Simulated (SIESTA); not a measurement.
CdAs2:

```xyz
6
Lattice="-4.0191 4.0191 2.3628 4.0191 -4.0191 2.3628 4.0191 4.0191 -2.3628" Properties=species:S:1:pos:R:3 pbc="T T T"
Cd    0.0000    0.0000    0.0000
Cd    0.0000    4.0191    1.1814
As    2.0095    0.4960    1.7721
As    0.4960    2.0095    2.9535
As    2.0095    3.5231   -0.5907
As    3.5231    2.0095    0.5907
```

The cell is a database's computed one.

Base run:

```yaml
Program: SIESTA 5.4.2
Functional: BLYP
Potentials_or_basis: PseudoDojo 0.4 standard (PBE files)
Basis: DZP (energy shift 0.003 Ry; two zetas on semicore shells)
Grid_cutoff: 800 Ry
Energy_shift: 0.003 Ry
k_mesh: 7 × 7 × 7
Occupations: fermi-dirac, width 0.05 eV
Spin: no spin polarisation
```

Its results: band gap on the k mesh 0.29 eV, indirect (least direct gap 1.09 eV); pressure 6.4 GPa; largest force 0.758 eV/Å.

Task: After a change of settings the same cell gave: band gap on the k mesh 0.30 eV, indirect (least direct gap 1.12 eV); pressure 0.9 GPa; largest force 0.660 eV/Å. Which change was it?
A. functional from BLYP to PBEsol; potentials or basis from PseudoDojo 0.4 standard (PBE files) to PseudoDojo 0.4 standard (PBEsol files)
B. functional from BLYP to AM05; potentials or basis from PseudoDojo 0.4 standard (PBE files) to PseudoDojo 0.4 standard (PBEsol files)
C. functional from BLYP to LDA; potentials or basis from PseudoDojo 0.4 standard (PBE files) to PseudoDojo 0.4 standard (LDA files)
D. functional from BLYP to vdW-DF-cx

Result: D.

Caveats: the potentials were made for another functional, which shifts forces and pressure; the basis of atomic orbitals isn't converged, which shifts pressures, moduli and gaps.

Wall-clock times with 6 atoms in the input: PBEsol band structure, 6.4 min; LDA band structure, 7.8 min; BLYP band structure, 8.7 min; AM05 band structure, 8.7 min; vdW-DF-cx band structure, 17 min. They ran on one thread of Intel Xeon at 2.5 GHz (Skylake/Cascade Lake). Launch command of the longest: `siesta < CdAs2.fdf > CdAs2.out 2>&1`. This isn't a like-for-like benchmark. The hosts were shared, so the times are rough.
